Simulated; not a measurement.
Set up this calculation, as the native input.

```yaml
Task: band structure
Functional: PBEsol
Potentials_or_basis: all-electron LAPW, scalar-relativistic
Cutoff: 286 eV (chosen from the basis error)
Basis_error_allowed: 0.002 eV/atom
k_mesh: 8 × 8 × 8
Occupations: fermi-dirac, width 0.05 eV
Spin: no spin polarisation
```

The system is CuCl2.

```xyz
3
Lattice="-2.2549 2.2549 6.8599 2.2549 -2.2549 6.8599 2.2549 2.2549 -6.8599" Properties=species:S:1:pos:R:3 pbc="T T T"
Cu    0.0000    0.0000    0.0000
Cl    2.2549    0.0000    0.0000
Cl    0.0000    2.2549    0.0000
```

Measurements of this composition are mostly on another form, of space group No. 12.

The input as run:

input.yaml

```yaml
crystal:
  lattice:
    - [-2.254859, 2.254859, 6.859903]
    - [2.254859, -2.254859, 6.859903]
    - [2.254859, 2.254859, -6.859903]
  atoms:
    - { symbol: Cu, position: [0.0, 0.0, 0.0] }
    - { symbol: Cl, position: [0.0, 0.5, 0.5] }
    - { symbol: Cl, position: [0.5, 0.0, 0.5] }
kpoints:
  mp_grid: { grid: [8, 8, 8] }
  band_path:
    path:
      - [0.0, 0.0, 0.0]
      - [-0.5, 0.5, 0.0]
      - [-0.5, 0.5, -0.0540222707]
      - [-0.2770111353, 0.2770111353, -0.2770111353]
      - [0.0, 0.0, 0.0]
      - [0.5, 0.5, -0.5]
      - [0.2770111353, 0.7229888647, -0.7229888647]
      - [0.0, 0.5, -0.5]
    npoints: 12
scf:
  occupations: { method: fermi_dirac, width: 0.05 }
hamiltonian:
  xc: pbesol
  pseudopotentials: { kind: all_electron, lapw: { basis_error: 0.002 } }
output:
  forces: true
  stress: true
  eigenvalues: true
```

Potentials or basis: all-electron LAPW, scalar-relativistic.

Launch:

```console
$ dft run input.yaml --threads 2 --pin off --max-ram 8192MiB --backend cpu --events-out ev --progress --plain --runs-dir out
```

It gave:

```yaml
Pressure: -0.9 GPa
Band_gap_along_the_path: none (metal or under the smearing width)
```

Caveat: an odd number of electrons without spin polarisation forces a metal; a magnetic or distorted state may lie lower; the run has no spin polarisation; semilocal functionals often make such compounds metallic where correlation or magnetic order opens a gap, which also shifts bond lengths.

Wall time 37 s on 2 threads of Intel(R) Xeon(R) Platinum 8488C (Sapphire Rapids), on a shared host, peak memory 0.66 GiB.
